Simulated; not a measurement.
## K2CuAsF6, space group Fm-3m: a dry run that shows the plan, step by step

Computed with an electronic-structure code through its Python package.

Input file `POSCAR_k2cuasf6`:
```text
K2CuAsF6
1.0
   0.00000000    4.28701300    4.28701300
   4.28701300    0.00000000    4.28701300
   4.28701300    4.28701300    0.00000000
K Cu As F
2 1 1 6
Direct
   0.75000000    0.75000000    0.75000000
   0.25000000    0.25000000    0.25000000
   0.50000000    0.50000000    0.50000000
   0.00000000    0.00000000    0.00000000
   0.75658900    0.24341100    0.24341100
   0.24341100    0.24341100    0.75658900
   0.24341100    0.75658900    0.75658900
   0.24341100    0.75658900    0.24341100
   0.75658900    0.24341100    0.75658900
   0.75658900    0.75658900    0.24341100
```

Run as a notebook:

```python
import warnings

import dft as az
from ase.io import read
```

```python
warnings.simplefilter("ignore", az.DeckWarning)
```

```python
atoms = read("POSCAR_k2cuasf6", format="vasp")
cell = az.Crystal.from_ase(atoms)

cell.resolved().sites[-1]
```

    Site(symbol='F', position=(0.756589, 0.756589, 0.2434110000000001), moment=None, axis=None, held=None, saved=None)

```python
calc = (
    cell.calculation()
    .functional("pbesol")
    .pseudopotentials("paw")
    .basis(450)  # cutoff of the orbital basis
    .kpoints(spacing=0.44)  # sampling of the Brillouin zone
    .occupations("fixed")  # no smearing
)
session = calc.session()
print("features:", ", ".join(session.active_features))
print("SCF threshold (eV):", session.dr2_threshold)
planned = session.plan(dry_run=True)
told = planned.describe()
for name in ("ecut_ev", "ecutrho_ev", "n_bands", "nominal_top_band", "n_pw_range", "fft_dense", "fft_smooth", "n_sym_ops", "cell_volume_ang3"):
    print(f"{name:18s} {told[name]}")
print("irreducible k-points and weights")
for k, weight in zip(told.kpoints_frac, told.kweights):
    print(f"  {k[0]:8.4f} {k[1]:8.4f} {k[2]:8.4f}  {weight:.5f}")
```

    features: AnyPaw, Paw, PbeFamilyXc, StepOccupations
    SCF threshold (eV): 1e-07
    ecut_ev            450.0
    ecutrho_ev         1800.0
    n_bands            57
    nominal_top_band   47
    n_pw_range         [3423, 3479]
    fft_dense          [45, 45, 45]
    fft_smooth         [45, 45, 45]
    n_sym_ops          48
    cell_volume_ang3   157.57756932312904
    irreducible k-points and weights
        0.0000   0.0000   0.0000  0.03704
        0.0000   0.0000   0.3333  0.29630
        0.0000   0.3333   0.3333  0.22222
        0.0000   0.3333  -0.3333  0.44444

The structure comes from a database and needn't be a stable phase.

The run behind this (10 atoms in its input) took 1.1 s of wall time on one thread of Arm Neoverse V2. The host was shared, so the time is rough. The program was a development build.
